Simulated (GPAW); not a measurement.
BiTeBr:

```
CELL_PARAMETERS angstrom
4.30963 0.00000 0.00000
-2.15481 3.73224 0.00000
0.00000 0.00000 6.80777
ATOMIC_POSITIONS crystal
Bi 0.00000 0.00000 0.00615
Te 0.33333 0.66667 0.26093
Br 0.66667 0.33333 0.73292
```

The cell is a database's computed one.

| Quantity | Value |
| --- | --- |
| Program | GPAW 26.7.0 |
| Task | relaxation of cell and atoms |
| Functional | PBEsol |
| Potentials or basis | PAW data sets generated in the run's folder for this functional |
| Cutoff | 600 eV |
| Basis | pw |
| k mesh | 5 × 5 × 3 |
| Occupations | fermi-dirac, width 0.05 eV |
| Spin | no spin polarisation |

At the start: pressure -1.1 GPa; volume 36.50 Å³/atom.

Question: Where does the relaxation end?

Answer: Over 15 steps the energy falls by 6.5 meV/atom and the volume is 34.11 Å³/atom (-6.6 %); space group P3m1 (No. 156, to 0.05 Å).

The path:
| step | energy change (eV) | largest force (eV/Å) | pressure (GPa) | volume (Å³) |
| --- | --- | --- | --- | --- |
| 1 | 0.0000 | 0.1043 | -1.14 | 109.50 |
| 2 | -0.0029 | 0.0658 | -0.97 | 109.09 |
| 3 | -0.0094 | 0.1412 | -0.08 | 107.02 |
| 4 | -0.0099 | 0.1289 | -0.08 | 106.92 |
| 5 | -0.0117 | 0.1007 | -0.05 | 106.04 |
| 6 | -0.0120 | 0.0991 | -0.05 | 105.92 |
| 7 | -0.0150 | 0.0886 | -0.02 | 104.08 |
| 8 | -0.0157 | 0.0327 | -0.01 | 103.71 |
| 9 | -0.0160 | 0.0228 | 0.00 | 103.62 |
| 10 | -0.0163 | 0.0474 | 0.00 | 103.57 |
| 11 | -0.0170 | 0.0955 | 0.01 | 103.33 |
| 12 | -0.0180 | 0.1188 | 0.02 | 102.89 |
| 13 | -0.0189 | 0.0908 | 0.02 | 102.43 |
| 14 | -0.0194 | 0.0356 | 0.00 | 102.32 |
| 15 | -0.0194 | 0.0033 | 0.00 | 102.32 |

Final structure:
```xyz
3
Lattice="4.2638 0.0000 0.0000 -2.1319 3.6926 0.0000 0.0000 0.0000 6.4987" Properties=species:S:1:pos:R:3 pbc="T T T"
Bi    0.0000    0.0000    0.0440
Te    0.0000    2.4617    1.7765
Br    2.1319    1.2309    4.6782
```

Caveat: the real-space grid changes only in steps as the cell moves; this functional lacks dispersion, which binds the layers, so the pressure and a relaxed spacing across them are unreliable.

The PBEsol cell relaxation behind this (3 atoms in its input) took 4.4 min of wall time on one thread of Intel Xeon Platinum 8375C (Ice Lake). The host was shared with other jobs.
